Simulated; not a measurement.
Input and command of a calculation (plane waves; scalar-relativistic PAW potentials unless the input names others):

```yaml
crystal:
  lattice:
    - [-1.9381537669, 3.1851097522, 4.4372330316]
    - [1.9381537669, -3.1851097522, 4.4372330316]
    - [1.9381537669, 3.1851097522, -4.4372330316]
  atoms:
    - { symbol: Mg, position: [0.3609199255, 0.6109199255, 0.75] }
    - { symbol: Mg, position: [0.6390800745, 0.3890800745, 0.25] }
    - { symbol: F, position: [0.5875425752, 0.8375425752, 0.75] }
    - { symbol: F, position: [0.0, 0.5, 0.5] }
    - { symbol: F, position: [0.4124574248, 0.1624574248, 0.25] }
    - { symbol: F, position: [0.5, 0.5, 0.0] }
basis:
  ecutwfc: 420
kpoints:
  mp_grid: { grid: [8, 8, 8] }
hamiltonian:
  xc: pbesol
  dispersion: d4
scf:
  occupations: { method: gaussian, width: 0.02 }
output:
  forces: true
  eigenvalues: true
  stress: true
```

```bash
dft run input.yaml --threads 4 --pin off --max-ram 9216MiB --backend cpu --events-out ev --progress --plain --runs-dir out
```

Abridged log:
```
Pseudopotentials: kind: paw
Pseudopotential: Mg, paw, valence charge 10, recommended cutoff 420 eV (normal)
Pseudopotential: F, paw, valence charge 7, recommended cutoff 420 eV (normal)
Functional definition: PBEsol
Crystal: 6 atoms, lattice volume = 109.568 Å³
Basis set: ecut = 420 eV, 2163 PW (Γ), exchange–correlation on 80×80×80 points (8 copies of the dense FFT grid, shifted against one another)
Bands: 30, of which v1, the nominal top of the filled ones, is band 24 counted from 1 (23 counted from 0)
Symmetry: 8 space group operations
Space group: Imma (ITA 74), of the structure as read, at distance tolerance 4.8e-5 Å
k-points: 95 of 512
Initial density: superposition of atomic densities (neutral atoms: chi_scale 0, normalization atom), corrected by the library's trained network
Initial wavefunctions: pseudopotential atomic-orbital guess
Functional: x = pbesol(κ = 0.804, μ = 0.12345679), c = pbesol(β = 0.046)
SCF iter   1: F=—  HF=-7035.384686 eV  |F-HF|=—  |Δ(HF+E_count)|=         —  Δρ=1.00e-2  dr2=6.43e-2  ethr=1.77e-3  ⟨swp⟩=6.5  Hψ=13515  notcnv=0
SCF iter   2: F=—  HF=-7035.365516 eV  |F-HF|=—  |Δ(HF+E_count)|=   1.92e-2  Δρ=1.86e-3  dr2=1.40e-3  ethr=1.34e-4  ⟨swp⟩=2.1  Hψ=5489  notcnv=0  defer=145
SCF iter   3: F=—  HF=-7035.365139 eV  |F-HF|=—  |Δ(HF+E_count)|=   3.77e-4  Δρ=4.70e-4  dr2=1.36e-4  ethr=2.91e-6  ⟨swp⟩=2.0  Hψ=4764  notcnv=0  defer=50
automatic band count: iteration 3 solves 29 bands in place of 30: the levels show a gap, and the empty bands left out lie too high to hold charge; the band table lists the bands solved (type scf.n_extra_bands for more)
SCF iter   4: F=—  HF=-7035.365214 eV  |F-HF|=—  |Δ(HF+E_count)|=   7.56e-5  Δρ=1.38e-4  dr2=1.31e-5  ethr=2.84e-7  ⟨swp⟩=2.0  Hψ=5403  notcnv=0  defer=50
SCF iter   5: F=—  HF=-7035.365245 eV  |F-HF|=—  |Δ(HF+E_count)|=   3.01e-5  Δρ=7.28e-5  dr2=3.58e-6  ethr=2.73e-8  ⟨swp⟩=2.2  Hψ=4091  notcnv=0  defer=50
SCF iter   6: F=-7035.365244 eV  HF=-7035.365244 eV  |F-HF|=4.75e-8  |Δ(HF+E_count)|=   6.00e-7  Δρ=1.01e-5  dr2=6.05e-8  ethr=2.08e-10  ⟨swp⟩=6.1  Hψ=12658  notcnv=0
SCF 1 converged in 6 iterations: F = -7035.365244 eV  dr2 = 6.05e-8
SCF converged after 6 iterations
Free energy (F): -7035.365244 eV
Harris-Foulkes:  -7035.365244 eV  (|F-HF|=4.75e-8)
Internal energy: -7035.365244 eV  (E = F + TS)
E sigma→0 (E₀):  -7035.365244 eV
Fermi energy:    1.044474 eV
  E_disp       = -0.234046  (pairwise vdW)
--- Forces (eV/Å), atoms counted from 1 ---
  atom   1  Mg     0.00000000     0.00000000    -0.00633820
  atom   2  Mg     0.00000000     0.00000000     0.00633820
  atom   3  F      0.00000000     0.00000000    -0.00218794
  atom   4  F      0.00000000     0.00000000     0.00000000
  atom   5  F      0.00000000     0.00000000     0.00218794
  atom   6  F      0.00000000     0.00000000     0.00000000
--- Stress (GPa, compression-positive) ---
       -0.350273       0.000000       0.000000
        0.000000      -0.399126       0.000000
        0.000000       0.000000      -0.326398
  P = ⅓ Tr σ = -0.3586 GPa (-3.586 kbar)
```

Apart from outputs, empty bands and the relaxation, which only the reference makes, the input differs from a reference run on usual settings in hamiltonian.dispersion: not typed → "d4". The reference, at the same geometry, ended its own course with pressure 0.00 GPa, largest force 0.002 eV/Å, gap on the mesh 6.53 eV. This run converged in 6 SCF iterations with an energy at zero smearing 39.01 meV/atom below the reference's (the Hamiltonian itself differs), pressure -0.36 GPa, largest force 0.006 eV/Å, gap on the mesh 6.53 eV.

Time: 2.8 s on 4 threads of Intel(R) Xeon(R) Platinum 8375C CPU @ 2.90GHz (Ice Lake), with other jobs on the host, peak memory 0.59 GiB.